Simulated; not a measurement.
# LiHg: what changed settings do

The reference input for the program (plane-wave DFT with PAW):

```yaml
crystal:
  lattice:
    - [3.287, 0.0, 0.0]
    - [0.0, 3.287, 0.0]
    - [0.0, 0.0, 3.287]
  atoms:
    - { symbol: Li, position: [0.0, 0.0, 0.0] }
    - { symbol: Hg, position: [0.5, 0.5, 0.5] }
basis:
  ecutwfc: 420
kpoints:
  mp_grid: { grid: [4, 4, 4] }
hamiltonian:
  xc: pbe
scf:
  occupations: { method: gaussian, width: 0.1 }
output:
  forces: true
  stress: true
  eigenvalues: true
```

Command:

```bash
dft run input.yaml --threads 1 --pin off --max-ram 1331MiB --backend cpu --events-out ev --progress --plain --runs-dir out
```

The run converges in 6 SCF iterations on 10 irreducible k-points: pressure 2.34 GPa, no gap.

These settings were drawn at random to show what each does; none of the numbers is a converged property of the crystal. Each trial's input is given as a difference from the reference's; energies are extrapolated to zero smearing where there is one, and pressure is positive in compression.

Trial 1 (volume scaled):

```diff
 crystal:
   lattice:
-    - [3.287, 0.0, 0.0]
-    - [0.0, 3.287, 0.0]
-    - [0.0, 0.0, 3.287]
+    - [3.1522638808, 0.0, 0.0]
+    - [0.0, 3.1522638808, 0.0]
+    - [0.0, 0.0, 3.1522638808]
 basis:
-  ecutwfc: 420
+  ecutwfc: 290
 kpoints:
-  mp_grid: { grid: [4, 4, 4] }
+  mp_grid: { grid: [2, 2, 2] }
 hamiltonian:
+  hubbard:
+    sites: [{ species: Hg, l: d, u: 4.9, j: 0.3 }]
+    projectors: atomic
 scf:
+  max_iter: 300
 output:
+  bader: true
```

The run converges in 8 SCF iterations on 4 irreducible k-points: pressure 20.11 GPa, no gap. It warns that the cutoff lies under the recommended one, 420 eV for these potentials; that the count of filled bands differs between k-points. Under a U the state reached may not be the lowest.

Trial 2:

```diff
 basis:
+  ecutrho_ratio: 8
 scf:
+  max_iter: 20
```

The run converges in 6 SCF iterations on 10 irreducible k-points: energy 0.01 meV per atom above the reference, pressure 2.34 GPa, no gap.

Trial 3 (volume scaled):

```diff
 crystal:
   lattice:
-    - [3.287, 0.0, 0.0]
-    - [0.0, 3.287, 0.0]
-    - [0.0, 0.0, 3.287]
+    - [3.4929587169, 0.0, 0.0]
+    - [0.0, 3.4929587169, 0.0]
+    - [0.0, 0.0, 3.4929587169]
 kpoints:
-  mp_grid: { grid: [4, 4, 4] }
+  mp_grid: { grid: [2, 2, 2], shift: [0.5, 0.29, 0.91] }
```

The run converges in 7 SCF iterations on 4 irreducible k-points: energy 161 meV per atom above the reference, pressure -3.07 GPa, no gap. It warns that the mesh lowers the symmetry.

Trial 4:

```diff
 kpoints:
-  mp_grid: { grid: [4, 4, 4] }
+  mp_grid: { grid: [2, 2, 2] }
 scf:
+  n_extra_bands: 3
+  eigensolver: { real_solve: false }
+  max_iter: 56
```

The run converges in 6 SCF iterations on 4 irreducible k-points: energy 574 meV per atom above the reference, pressure 13.54 GPa, no gap.

Trial 5:

```diff
 crystal:
+  symmetry: { detect: true }
 basis:
-  ecutwfc: 420
+  ecutwfc: 190
+  ecutrho_ratio: 2
 scf:
+  max_iter: 100
 output:
-  eigenvalues: true
+  eigenvalues: false
```

The run converges in 11 SCF iterations on 10 irreducible k-points: energy 7.63 eV per atom above the reference, pressure 14.02 GPa (unreliable at so low a cutoff). It warns that the cutoff lies under the recommended one, 420 eV for these potentials.

Trial 6:

```diff
 kpoints:
-  mp_grid: { grid: [4, 4, 4] }
+  mp_grid: { grid: [2, 2, 2], shift: [0, 0, 0.5] }
 hamiltonian:
-  xc: pbe
+  xc: lda
+  dispersion: d3bjatm
 scf:
+  mixing: { algorithm: anderson, ndim: 6 }
+  initial_density: { chi_scale: 0, normalization: atom }
+  max_iter: 20
 output:
+  populations: true
```

The run converges in 7 SCF iterations on 3 irreducible k-points: pressure 0.03 GPa, no gap. It warns that the dispersion damping is borrowed from another functional; that the mesh lowers the symmetry.

Wall times with 2 atoms in the input: PBE single point (5 runs), 3.6 to 6.3 s each; LDA+D3(BJ)+ATM single point, 4.5 s; PBE+U single point, 28 s. They ran on one thread (processor not recorded). The times give a sense of scale, and aren't a controlled comparison. The program was a development build.
